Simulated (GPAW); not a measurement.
# InAs (F-43m) in GPAW: settings compared, part 2 of 2

GPAW 26.7.0. The steps go on from the part before.

## Step 5: Equation of state, LDA

File run.py:

```python
from ase.eos import EquationOfState
from ase.io import Trajectory, read
from ase.units import GPa
from gpaw import GPAW, PW, setup_paths

setup_paths.insert(0, '.')

atoms = read('POSCAR')

traj = Trajectory('eos.traj', 'w')
volumes, energies = [], []
for x in [0.94, 0.96, 0.98, 1.0, 1.02, 1.04, 1.06]:
    a = atoms.copy()
    a.set_cell(atoms.cell * x**(1 / 3), scale_atoms=True)
    calc = GPAW(mode=PW(600),
                xc='LDA',
                kpts={'size': (6, 6, 6), 'gamma': True},
                occupations={'name': 'fermi-dirac', 'width': 0.05},
                setups={'As': 'jth', 'In': 'jth'},
                nbands=-9,
                convergence={'density': 1e-05, 'energy': 1e-05},
                maxiter=150,
                txt=f'eos-{x:.2f}.txt')
    a.calc = calc
    energies.append(a.get_potential_energy(force_consistent=True))
    volumes.append(a.get_volume())
    p = -a.get_stress()[:3].mean() / GPa
    calc.write(f'eos-{x:.2f}.gpw')
    traj.write(a)
    print(f'{x:.2f} {volumes[-1]:10.4f} A^3 {energies[-1]:14.6f} eV {p:9.3f} GPa', flush=True)

v0, e0, B = EquationOfState(volumes, energies, eos='birchmurnaghan').fit()
print(f'V0 = {v0:.4f} A^3, E0 = {e0:.6f} eV, B0 = {B / GPa:.2f} GPa')
```

File POSCAR:

```
InAs
1.0
    0.0000000000      3.0180000000      3.0180000000
    3.0180000000      0.0000000000      3.0180000000
    3.0180000000      3.0180000000      0.0000000000
In As
1 1
Direct
    0.0000000000      0.0000000000      0.0000000000
    0.7500000000      0.7500000000      0.7500000000
```

Potentials or basis: JTH PAW 2.0, LDA, pw.

Command:

```console
$ OMP_NUM_THREADS=1 python run.py
```

Results (log left out):

```
Equilibrium volume                      : 27.38 Å³/atom
Bulk modulus                            : 60 GPa
Pressure derivative of the bulk modulus : 5.0
```

Energy against volume, from the lowest point:
```
volume (Å³/atom)  energy (meV/atom)
          25.840              18.10
          26.389               7.16
          26.939               1.28
          27.489               0.00
          28.039               2.66
          28.588               8.98
          29.138              18.39
```

Caveat: the program truncates these outside data sets.

## Step 6: Band structure, PBE

File run.py:

```python
from ase.dft.bandgap import bandgap
from ase.io import write
from ase.spacegroup import crystal
from gpaw import GPAW

# In 4a
# As 4c
atoms = crystal(['In', 'As'],
                basis=[[0.0, 0.0, 0.0],
                       [0.25, 0.25, 0.25]],
                spacegroup=216, setting=1,  # F-43m
                cellpar=[6.036, 6.036, 6.036, 90.0, 90.0, 90.0],
                primitive_cell=True)

calc = GPAW(mode='lcao',
            h=0.2,
            basis='dzp',
            xc='PBE',
            kpts={'size': (6, 6, 6), 'gamma': True},
            occupations={'name': 'fermi-dirac', 'width': 0.05},
            convergence={'density': 1e-05, 'energy': 1e-05},
            maxiter=150,
            txt='gpaw.txt')
atoms.calc = calc
energy = atoms.get_potential_energy()
forces = atoms.get_forces()
calc.write('gs.gpw')
write('result.traj', atoms)
print(f'Energy: {energy:.6f} eV')
print('Forces (eV/A):')
print(forces.round(4))
print('Fermi level:', round(calc.get_fermi_level(), 4), 'eV')
print(f'Gap: {bandgap(calc)[0]:.4f} eV, direct: {bandgap(calc, direct=True)[0]:.4f} eV')

path = atoms.cell.bandpath('GXWKGLUWLK,UX', npoints=100, eps=1e-4)
bs_calc = calc.fixed_density(kpts=path, symmetry='off', txt='bands.txt')
bs = bs_calc.band_structure()
bs.write('bs.json')
print(f'Gap on the path: {bandgap(bs_calc)[0]:.4f} eV')
```

Potentials or basis: GPAW PAW data sets (gpaw-data 1.2.1), lcao:dzp.

Command:

```console
$ OMP_NUM_THREADS=1 python run.py
```

Results (log left out):

| Quantity | Value |
| --- | --- |
| Free energy | -7.2598 eV |
| Band gap along the path | none (metal or under the smearing width) |

Levels at the corners of the path, in eV from the Fermi level:
| point | band 6 | band 7 | band 8 | band 9 | band 10 | band 11 | band 12 |
| --- | --- | --- | --- | --- | --- | --- | --- |
| Γ | -11.94 | -0.18 | -0.04 | -0.04 | -0.04 | 3.92 | 3.93 |
| X | -9.90 | -5.92 | -2.38 | -2.38 | 1.54 | 2.13 | 9.54 |
| W | -9.85 | -5.77 | -3.02 | -2.94 | 4.35 | 4.41 | 5.17 |
| K | -9.91 | -5.78 | -3.34 | -2.00 | 2.13 | 4.43 | 7.70 |
| Γ | -11.94 | -0.18 | -0.04 | -0.04 | -0.04 | 3.92 | 3.93 |
| L | -10.44 | -5.85 | -1.04 | -1.04 | 0.98 | 4.89 | 4.89 |
| U | -9.91 | -5.78 | -3.34 | -2.00 | 2.13 | 4.43 | 7.70 |
| W | -9.85 | -5.77 | -3.02 | -2.94 | 4.35 | 4.41 | 5.17 |
| L | -10.44 | -5.85 | -1.04 | -1.04 | 0.98 | 4.89 | 4.89 |
| K | -9.91 | -5.78 | -3.34 | -2.00 | 2.13 | 4.43 | 7.70 |
| U | -9.91 | -5.78 | -3.34 | -2.00 | 2.13 | 4.43 | 7.70 |
| X | -9.90 | -5.92 | -2.38 | -2.38 | 1.54 | 2.13 | 9.54 |

Caveat: the real-space grid adds noise to forces; spin-orbit coupling is left out, which moves the levels of the heavy elements; the basis of atomic orbitals isn't converged, which shifts pressures, moduli and gaps.

## Step 7: The runs side by side

```csv
task,level,potentials or basis,spin,cutoff (eV),band path,band points,spin axis theta (degrees),spin axis phi (degrees),soc after scf,grid spacing,pressure (GPa)
band structure,SOGGA,"PAW data sets generated in the run's folder for this functional, pw","SOC, no magnetisation",600,"GXWKGLUWLK,UX",60,0,0,second variation,-,1.3
equation of state,TPSS,"GPAW PAW data sets (gpaw-data 1.2.1), pw",off,600,-,-,-,-,-,-,-
band structure,PW91,"PAW data sets generated in the run's folder for this functional, pw","SOC, no magnetisation",600,"GXWKGLUWLK,UX",60,54.7,45,second variation,-,3.9
equation of state,LDA,"JTH PAW 2.0, LDA, pw",off,600,-,-,-,-,-,-,-
band structure,PBE,"GPAW PAW data sets (gpaw-data 1.2.1), lcao:dzp",off,-,"GXWKGLUWLK,UX",100,-,-,-,0.2 Å,-
```

Alike in all rows: cell as given; k mesh 6 × 6 × 6; smearing fermi-dirac 0.05 eV.

Caveats: spin-orbit coupling was added after a scalar SCF, so levels and gaps hold it while energy, forces, pressure and moments don't (some runs); this program's spin-orbit splittings come out too wide for heavy elements (some runs); this crystal is a semiconductor, whose small gap the functional closes, so the metal is an error of the method (some runs); the minimum lies near or beyond the end of the volumes run (some runs); the PAW data sets were made with another functional, which shifts forces and pressure a little (some runs); the program truncates these outside data sets (some runs); the real-space grid adds noise to forces (some runs).

Total energies depend on the potentials used, so only differences within one code and one set of settings carry meaning.

## Step 8: Comparison with measurements

Step 2. Measured gap of InAs: 0.418 eV (direct; 4.2 K; a printed reference work, data compilation). This calculation gives 0.00 eV (-0.42 eV). The value is that of SOGGA, without temperature or zero-point motion.

Step 4. Against the measured gap of InAs, 0.418 eV (direct; 4.2 K; a printed reference work, data compilation), the calculated 0.00 eV is off by -0.42 eV. The value is that of PW91, without temperature or zero-point motion. Semilocal functionals fall short of measured gaps as a rule.

Step 6. Against the measured gap of InAs, 0.418 eV (direct; 4.2 K; a printed reference work, data compilation), the calculated 0.00 eV is off by -0.42 eV. Spin-orbit coupling on As, In is left out. The value is that of PBE in an atomic basis (GPAW PAW data sets (gpaw-data 1.2.1), lcao:dzp), whose error adds to the functional's,, without temperature or zero-point motion. Semilocal functionals fall short of measured gaps as a rule.
